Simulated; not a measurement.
# ZrPbO$_{3}$ (Amm2), stationary points along a deformation path

These are results of DFT PBEsol, scalar-relativistic, plane waves, PAW, not measurements. Settings: plane waves to 420 eV, k-mesh 8×8×8 (Γ-centred), Gaussian smearing 0.05 eV. Spin–orbit coupling is left out, which can shift energies with elements as heavy as these. No spin polarisation. Energies are free energies at this smearing, counted from the undisturbed cell; pressure is positive in compression.

The undisturbed cell (as given, not relaxed at this level; it stands at -1.5 GPa, and it needn't be the usual structure):

```yaml
crystal:
  lattice:
    - [4.13400, 0.00000, 0.00000]
    - [0.00000, 2.94500, 2.94850]
    - [0.00000, -2.94500, 2.94850]
  atoms:
    - { symbol: Zr, position: [0.50000, 0.46900, 0.46900] }
    - { symbol: Pb, position: [0.00000, 0.00000, 0.00000] }
    - { symbol: O, position: [0.50000, 0.48200, 0.96200] }
    - { symbol: O, position: [0.50000, 0.96200, 0.48200] }
    - { symbol: O, position: [0.00000, 0.48000, 0.48000] }
```

At fixed volume and fractional coordinates, lengths along (0.000, 0.000, 1.000) are scaled against those across it; ρ is that ratio over its starting value. V = 14.359 Å³/atom. Δσ is the stress along the axis less the mean stress across it (compression positive).

```
    ρ  ΔE (meV/atom)  Δσ (GPa) space group
0.850          109.4     22.85         Amm2
0.920           28.0     11.61         Amm2
1.000            0.0     -0.52         Amm2
1.100           46.2    -16.12         Amm2
1.200          172.7    -33.00         Amm2
```

How does the stress give the slope of the energy, and where is the energy stationary?

Along the path d ln(length) is 2/3 d ln ρ on the axis and −1/3 d ln ρ across it, so dE/d ln ρ = −(2/3) V Δσ: the energy falls with ρ where Δσ is positive. Δσ vanishes or changes sign between ρ = 0.920 and 1.000, a minimum (near 1.00 by linear interpolation). Pairs of stationary points between two samples would go unseen, and could change a minimum read from distant neighbours into a maximum.

Integrate that slope from ρ = 1 to 1.200 by the trapezoid rule.

With V/N in Å³ and 1 eV/Å³ = 160.2 GPa the slopes at ρ = 1.000, 1.100, 1.200 are 31, 963, 1972 meV/atom per unit of ln ρ. The steps add 47.4 + 127.7 = 175.1 meV/atom, against 172.7 from the energies; the trapezoid rule misses the curvature of the slope within each step.

Forces appear on the atoms along this scan, and letting them relax would lower the energy and soften the response.

Cost: 5 of the runs behind this (PBEsol single point; inputs of 5 atoms) took 16 to 18 s of wall time each (median 17 s), on one thread (processor not recorded). The program was a development build.
